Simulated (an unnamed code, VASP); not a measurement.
# Si54C54O (start site: O_i (void)) in two plane-wave programs, part 2 of 2

Aim: how closely do two programs agree when they are given the same cell, functional and k mesh? Of the first pair: The structure shown is the start of the unnamed-code relaxation below; VASP solves that cell, so the two are compared at the walk's first step.

VASP 6.6.1 and the unnamed code.

So far: The structure; the unnamed code: relaxation, r2SCAN.

## (3) VASP: single point, r2SCAN, start cell, pair 1

Level of this step: r2SCAN, spin-polarised from a ferromagnetic start; plane waves and PAW (Si, C, O) (VASP).

The same cell, functional and mesh now go to VASP, with its own data sets.

Lines of VASP's logs that name or quote its potential files are left out.

INCAR

```
SYSTEM = Si54C54O
PREC = Accurate
ENCUT = 580
EDIFF = 1E-06
NELM = 200
ISMEAR = 0
SIGMA = 0.01
LREAL = Auto
ALGO = Normal
METAGGA = R2SCAN
LASPH = .TRUE.
NELECT = 439
NBANDS = 295
ISPIN = 2
MAGMOM = 0 0 0 0 0 -0 0 -0 0 -0 0 0 -0 0 -0 -0 0 0 0 -0 -0 0 0 -0 0 0.01 0 -0 0 -0 0 -0 -0 -0 0 0 0 0 0 0 0.01 0 0 0 -0 0 -0 0 0 0 -0 0 -0 0 0 0.01 0 0 0 0 0 0.01 0 0 0.01 0 0 0 -0 0 -0 -0 0 0 0 0 0.01 0 0 0.05 0 0.01 0 0 0 0 -0 0 0.02 0 -0 0 0.01 0 0.2 -0 0 0 0 0 0.01 0 0 0 0.01 0 0.01 0 0.31
LORBIT = 11
LWAVE = .FALSE.
LCHARG = .FALSE.
ISIF = 2
ISYM = 0
NUPDOWN = 1
GGA_COMPAT = .FALSE.
LMIXTAU = .TRUE.
```

POSCAR

```
Si54C54O
1.0
    9.2359949282      0.0000000000      0.0000000000
   -4.6179974641      7.9986062370      0.0000000000
    0.0000000000      0.0000000000     15.1078644027
Si C O
54 54 1
Direct
    0.1066756994      0.2221924605      0.8310749730
    0.2209212554      0.1154254845      0.3318601403
    0.2248304492      0.1145660847      0.6637960027
    0.1120321112      0.2200828429      0.1636393427
    0.9964191840      0.9965291453      0.4972117700
[... 2 atom lines left out ...]
    0.2166342742      0.4392646539      0.3332561020
    0.2162329479      0.4406172645      0.6673005351
[... 1 atom line left out ...]
    0.0000918662      0.3386785047      0.4990477012
[... 2 atom lines left out ...]
    0.2199759614      0.7805499877      0.3349520399
[... 2 atom lines left out ...]
    0.9958974577      0.6686976257      0.4998068422
[... 5 atom lines left out ...]
    0.3283690723      0.9966147852      0.4977884233
[... 2 atom lines left out ...]
    0.5607776240      0.4473586890      0.3311757285
[... 2 atom lines left out ...]
    0.3345789912      0.3372842618      0.5022480873
[... 2 atom lines left out ...]
    0.5583919743      0.7824864501      0.3351421396
[... 2 atom lines left out ...]
    0.3325505662      0.6716407635      0.4995734539
[... 2 atom lines left out ...]
    0.8925280278      0.1126151198      0.3303014157
    0.8937579621      0.1153315931      0.6682661249
[... 1 atom line left out ...]
    0.6620144405      0.9980459096      0.4975236605
[... 2 atom lines left out ...]
    0.8851692917      0.4452733257      0.3350766108
[... 2 atom lines left out ...]
    0.6665759052      0.3375336802      0.5017752210
[... 2 atom lines left out ...]
    0.8927406285      0.7761868526      0.3315115139
    0.8917879084      0.7840068400      0.6662565755
[... 1 atom line left out ...]
    0.6609040639      0.6658127481      0.4993927533
[... 2 atom lines left out ...]
    0.0053990530      0.0010386810      0.3756903589
    0.1125866248      0.2253802658      0.7108520909
    0.2189147574      0.1114954248      0.2054798691
    0.2205310830      0.1116390748      0.5446019888
[... 2 atom lines left out ...]
    0.0010077308      0.3388577859      0.3754841087
[... 1 atom line left out ...]
    0.2167495127      0.4428881601      0.2094241063
    0.2216769265      0.4450355343      0.5447828218
[... 2 atom lines left out ...]
    0.9947740389      0.6666248896      0.3752762700
[... 2 atom lines left out ...]
    0.2180458178      0.7745311891      0.5391699835
[... 2 atom lines left out ...]
    0.3283969039      0.9981721816      0.3763592821
[... 5 atom lines left out ...]
    0.3328387141      0.3313416015      0.3774890248
[... 2 atom lines left out ...]
    0.5495792344      0.4413027589      0.5424943448
[... 2 atom lines left out ...]
    0.3392091869      0.6677648382      0.3742643467
[... 2 atom lines left out ...]
    0.5587295588      0.7786274028      0.5387132015
[... 2 atom lines left out ...]
    0.6615913759      0.9951867864      0.3730262498
[... 1 atom line left out ...]
    0.8841185265      0.1106915347      0.2097659812
    0.8941359091      0.1151024282      0.5399357436
[... 2 atom lines left out ...]
    0.6631649029      0.3312753399      0.3771020078
[... 1 atom line left out ...]
    0.8874111159      0.4384791420      0.2083602895
    0.8858319476      0.4450531623      0.5441027124
[... 2 atom lines left out ...]
    0.6640711733      0.6689369174      0.3722916655
[... 2 atom lines left out ...]
    0.8847936457      0.7765064082      0.5439834368
[... 1 atom line left out ...]
    0.1104007566      0.2224043724      0.4403196125
```

KPOINTS

```
Points of the shifted mesh
1
Reciprocal
 0.2500000000  0.2500000000  0.2500000000 1
```

Potentials, in the order of the species: Si, C and O (PBE family, release 64).

Launch:

```bash
> export OMP_NUM_THREADS=3
> mpirun -np 1 vasp_std
```

Numbers of over 12 decimals in the logs are rounded to 6 here.

Log:

```text
[banner, memory and clock lines left out]
running    1 mpi-ranks, on    1 nodes
[...]
Offloading initialized ...    1 GPUs detected
[...]
|                                                                             |
|               ----> ADVICE to this user running VASP <----                  |
|                                                                             |
|     You enforced a specific xc type in the INCAR file but a different       |
|     [... a line on the potential file left out ...]
|     I HOPE YOU KNOW WHAT YOU ARE DOING!                                     |
|                                                                             |

 LDA part: xc-table for (None), standard interpolation
 POSCAR, INCAR and KPOINTS ok, starting setup
[...]
entering main loop
       N       E                     dE             d eps       ncg     rms          rms(c)
DAV:   1     0.130268570354E+04    0.13027E+04   -0.22224E+05  1180   0.152E+03
DAV:   2    -0.102964046312E+04   -0.23323E+04   -0.22132E+04  1450   0.261E+02
DAV:   3    -0.119701507882E+04   -0.16737E+03   -0.16553E+03  1432   0.651E+01
DAV:   4    -0.120092979559E+04   -0.39147E+01   -0.38967E+01  1432   0.107E+01
DAV:   5    -0.120103601555E+04   -0.10622E+00   -0.10604E+00  1432   0.168E+00BRMIX: very serious problems
 the old and the new charge density differ
 old charge density:   438.00000 new  439.00000
    0.681E+01
DAV:   6    -0.103270491764E+04    0.16833E+03   -0.24999E+02  1368   0.225E+01    0.381E+01
DAV:   7    -0.103511508974E+04   -0.24102E+01   -0.41091E+01  1448   0.933E+00    0.169E+01
DAV:   8    -0.103569494562E+04   -0.57986E+00   -0.44541E+00  1496   0.425E+00    0.493E+00
DAV:   9    -0.103554392385E+04    0.15102E+00   -0.11602E+00  1448   0.245E+00    0.195E+00
[...]
DAV:  14    -0.103557696686E+04    0.61667E-04   -0.11503E-03  1392   0.613E-02    0.358E-02
DAV:  15    -0.103557697682E+04   -0.99571E-05   -0.20478E-04  1384   0.252E-02    0.195E-02
DAV:  16    -0.103557697762E+04   -0.80046E-06   -0.88935E-06  1368   0.567E-03
   1 F= -.10355770E+04 E0= -.10355770E+04  d E =-.269408E-31  mag=     0.9972
```

Hardware: 1 × NVIDIA H100 80GB HBM3 (shared with other runs) with 1 MPI rank × 3 threads of AMD EPYC 7R13 (Zen 3), shared host.

From OUTCAR (step 3):

```text
  energy  without entropy=    -1035.5769776184  energy(sigma->0) =    -1035.57697762

 magnetization (x)
# of ion       s       p       d       tot
------------------------------------------
    1       -0.000  -0.000   0.000  -0.000
    2        0.006   0.005   0.000   0.011
    3       -0.000  -0.000   0.000  -0.001
    4        0.000   0.000   0.000   0.000
    5       -0.000   0.003   0.000   0.002
    6       -0.000  -0.000   0.000  -0.000
[...]
107       -0.000   0.000   0.000   0.000
  108       -0.000  -0.000   0.000  -0.000
  109        0.010   0.463   0.000   0.473
--------------------------------------------------
tot          0.062   0.713   0.000   0.775
```

The run ends at a pressure of 3.75 GPa, with forces up to 5.2 eV/Å.

## (4) Comparison

Known differences besides the potentials themselves: VASP starts from the moments at which the unnamed code ended; VASP keeps PBE cores, the unnamed code makes them for the functional; fixed occupations in the unnamed code, narrow Gaussian smearing in VASP; the cutoff is 500 eV in the unnamed code and 580 eV in VASP (PREC = Accurate, projectors in real space). Total energies have different zeros and are not compared.

Forces on 8 of the 109 atoms, those with the largest forces and the largest differences (eV/Å; atoms numbered as in POSCAR):

```csv
atom,"unnamed code x, y, z","VASP x, y, z"
Si5,"0.606, 2.760, 0.390","0.602, 2.730, 0.398"
Si11,"1.683, -0.849, -0.001","1.645, -0.830, 0.008"
Si29,"-2.510, -2.078, -0.724","-2.479, -2.062, -0.717"
C56,"-0.953, -3.866, -3.363","-0.956, -3.851, -3.347"
C62,"-3.315, 0.803, -2.131","-3.307, 0.806, -2.121"
C80,"1.374, 1.433, -2.174","1.379, 1.440, -2.174"
C95,"-2.071, -1.163, 1.550","-2.067, -1.164, 1.545"
O109,"1.158, 0.718, 3.793","1.158, 0.702, 3.759"
```

The forces differ by 6.3 meV/Å r.m.s., which is 0.6 % of the r.m.s. force of 1.010 eV/Å (both taken over all components). Moments aren't recorded for both runs of this pair, so they may hold unlike magnetic states. The cell carries a charge of -1 e against a uniform background, so its pressure also hangs on how the neutralising background is counted, and in a defect's cell a gap may be the spacing between its levels.

## (5) the unnamed code: relaxation, r2SCAN

This run makes the geometry at which the two programs are then compared.

The structure compared here is the end of the unnamed-code relaxation.

This is the run of step 2 again, met here at its other cell.

## (6) VASP: single point, r2SCAN, relaxed atoms in a fixed cell, pair 2

The same cell, functional and mesh now go to VASP, with its own data sets.

INCAR is that of step 3.

POSCAR

```
Si54C54O
1.0
    9.2359949308     -0.0000000029      0.0000000000
   -4.6179974629      7.9986062407      0.0000000000
    0.0000000000      0.0000000000     15.1078644000
Si C O
54 54 1
Direct
    0.1121222907      0.2226683657      0.8327362522
    0.2192044413      0.1096180522      0.3321838710
    0.2244087015      0.1096115640      0.6679039929
    0.1099967106      0.2223324051      0.1662540709
    0.0070968526      0.0070845987      0.4977900289
[... 2 atom lines left out ...]
    0.2190757503      0.4453443880      0.3322611518
    0.2242888402      0.4491858468      0.6678697883
[... 1 atom line left out ...]
    0.0063835376      0.3358666947      0.4976318635
[... 2 atom lines left out ...]
    0.2206519960      0.7783003948      0.3332249971
[... 2 atom lines left out ...]
    0.9987557445      0.6673596560      0.4994472779
[... 2 atom lines left out ...]
    0.5540741258      0.1119422846      0.3330092975
[... 2 atom lines left out ...]
    0.3355215033      0.9996431662      0.5008076269
[... 2 atom lines left out ...]
    0.5534986068      0.4446633708      0.3324409150
    0.5550007229      0.4446862480      0.6651965211
[... 1 atom line left out ...]
    0.3166992282      0.3260447160      0.5010395495
[... 5 atom lines left out ...]
    0.3351307516      0.6713189719      0.5007904696
[... 2 atom lines left out ...]
    0.8884527868      0.1122146929      0.3323619291
    0.8899815027      0.1122718053      0.6689111733
[... 1 atom line left out ...]
    0.6651018179      0.0004194932      0.4988908316
[... 2 atom lines left out ...]
    0.8848285476      0.4467875729      0.3306496368
[... 2 atom lines left out ...]
    0.6657873805      0.3355827684      0.4996885531
[... 2 atom lines left out ...]
    0.8847635268      0.7739877164      0.3306918472
[... 2 atom lines left out ...]
    0.6658763339      0.6658449955      0.4997236304
[... 2 atom lines left out ...]
    0.9935648755      0.9910358483      0.3699841375
    0.1136115266      0.2237383049      0.7083658118
    0.2207707047      0.1106340666      0.2069469820
    0.2301045506      0.1033722577      0.5472800727
[... 2 atom lines left out ...]
    0.9936986070      0.3391432594      0.3700688076
[... 1 atom line left out ...]
    0.2207547159      0.4453829508      0.2070298476
    0.2301185010      0.4620234737      0.5473687822
[... 2 atom lines left out ...]
    0.9977300855      0.6672128093      0.3735295608
[... 2 atom lines left out ...]
    0.2220727761      0.7786027148      0.5411835293
[... 2 atom lines left out ...]
    0.3322408052      0.0006242953      0.3745601286
[... 2 atom lines left out ...]
    0.5577807960      0.1124536329      0.5411892446
[... 2 atom lines left out ...]
    0.3325822702      0.3345929621      0.3718124062
[... 2 atom lines left out ...]
    0.5514423989      0.4431063326      0.5408135064
[... 2 atom lines left out ...]
    0.3321033108      0.6681075298      0.3745656286
[... 2 atom lines left out ...]
    0.5576177728      0.7803293611      0.5411906492
[... 2 atom lines left out ...]
    0.6653440058      0.0009086163      0.3738585585
[... 1 atom line left out ...]
    0.8871428823      0.1112486472      0.2070383217
    0.8767276122      0.1058769596      0.5473094827
[... 2 atom lines left out ...]
    0.6639494356      0.3343907139      0.3737246495
[... 2 atom lines left out ...]
    0.8885485161      0.4452290276      0.5409995491
[... 2 atom lines left out ...]
    0.6639261343      0.6660825136      0.3737390004
[... 2 atom lines left out ...]
    0.8889101226      0.7791635187      0.5409896811
[... 1 atom line left out ...]
    0.0997468138      0.2175413156      0.4681712286
```

KPOINTS is that of step 3.

Log:

```text
[banner, memory and clock lines left out]
running    1 mpi-ranks, on    1 nodes
[...]
Offloading initialized ...    1 GPUs detected
[...]
[... a notice as in an earlier step ...]

 LDA part: xc-table for (None), standard interpolation
 POSCAR, INCAR and KPOINTS ok, starting setup
[...]
entering main loop
       N       E                     dE             d eps       ncg     rms          rms(c)
DAV:   1     0.129866080210E+04    0.12987E+04   -0.22226E+05  1180   0.152E+03
DAV:   2    -0.103664452083E+04   -0.23353E+04   -0.22163E+04  1458   0.261E+02
DAV:   3    -0.120195154391E+04   -0.16531E+03   -0.16357E+03  1432   0.649E+01
DAV:   4    -0.120572346081E+04   -0.37719E+01   -0.37546E+01  1424   0.106E+01
DAV:   5    -0.120582595389E+04   -0.10249E+00   -0.10231E+00  1432   0.166E+00BRMIX: very serious problems
 the old and the new charge density differ
 old charge density:   438.00000 new  439.00000
    0.680E+01
DAV:   6    -0.103902682418E+04    0.16680E+03   -0.24784E+02  1368   0.219E+01    0.381E+01
DAV:   7    -0.104105273609E+04   -0.20259E+01   -0.37106E+01  1464   0.885E+00    0.167E+01
DAV:   8    -0.104147581976E+04   -0.42308E+00   -0.23023E+00  1536   0.358E+00    0.391E+00
DAV:   9    -0.104151990336E+04   -0.44084E-01   -0.61946E-01  1368   0.164E+00    0.166E+00
[...]
DAV:  15    -0.104151586327E+04    0.12607E-04   -0.94670E-05  1528   0.229E-02    0.205E-02
DAV:  16    -0.104151586532E+04   -0.20454E-05   -0.44920E-05  1344   0.120E-02    0.109E-02
DAV:  17    -0.104151586499E+04    0.33451E-06   -0.22581E-06   840   0.405E-03
   1 F= -.10415159E+04 E0= -.10415159E+04  d E =-.376551E-16  mag=     0.9981
```

Parts of OUTCAR (step 6):

```text
  energy  without entropy=    -1041.5158649857  energy(sigma->0) =    -1041.51586499

 magnetization (x)
# of ion       s       p       d       tot
------------------------------------------
    1       -0.000   0.000   0.000   0.000
    2        0.000  -0.000   0.000  -0.000
    3       -0.000   0.000   0.000   0.000
    4        0.000   0.000   0.000   0.000
    5       -0.002   0.003   0.000   0.002
    6       -0.000  -0.000   0.000  -0.000
[...]
107        0.001   0.007   0.000   0.008
  108        0.000   0.000   0.000   0.000
  109        0.007   0.309   0.000   0.316
--------------------------------------------------
tot          0.037   0.673   0.000   0.711
```

The run ends at a pressure of 2.87 GPa, with forces up to 0.055 eV/Å.

## (7) Side by side

What differs besides the data sets and the points named for the pairs above, as far as they apply: site moments are counted in spheres of each program's own size. Total energies have different zeros and are not compared.

Both answers:

```csv
quantity,unnamed code,VASP,difference
"total moment, fixed by the input (μB)",1.00,1.00,0.00
moment on O109 (μB),0.31,0.32,-0.01
moment on C95 (μB),0.20,0.19,+0.01
moment on C80 (μB),0.05,0.05,0.00
```

The largest component of a force difference here is 48 meV/Å. The cell carries a charge of -1 e against a uniform background, so its pressure also hangs on how the neutralising background is counted, and in a defect's cell a gap may be the spacing between its levels.

## (8) What came out

```yaml
r_m_s_force_difference_single_point_r2scan_start_cell_pair_1: 0.62 % of the r.m.s. force
difference_in_moment_on_c95_single_point_r2scan_relaxed_atoms_in_a_fixed_cell_pair_2: 0.014 μB
```

**Reading.** The r.m.s. force difference is 0.62 % of the r.m.s. force (single point, r2SCAN, start cell, pair 1), within the 3 % picked in this series as the mark of a large difference. How closely two codes agree says nothing of how well the functional describes the real material.

[Lines on the potential files, build, host, timing and source positions are cut from VASP's logs without a mark.]

[Logs are printed without paths, hosts, clocks, repeated set-up lines and the standing remarks that a program may print on its own settings, such as how far it seeks lower states.]

[Hosts, paths, dates, database ids (printed as entryN), source tags and the programs' standing remarks are cut or masked in the printed files.]

[VASP runs that did not converge can be left out without a line of their own.]
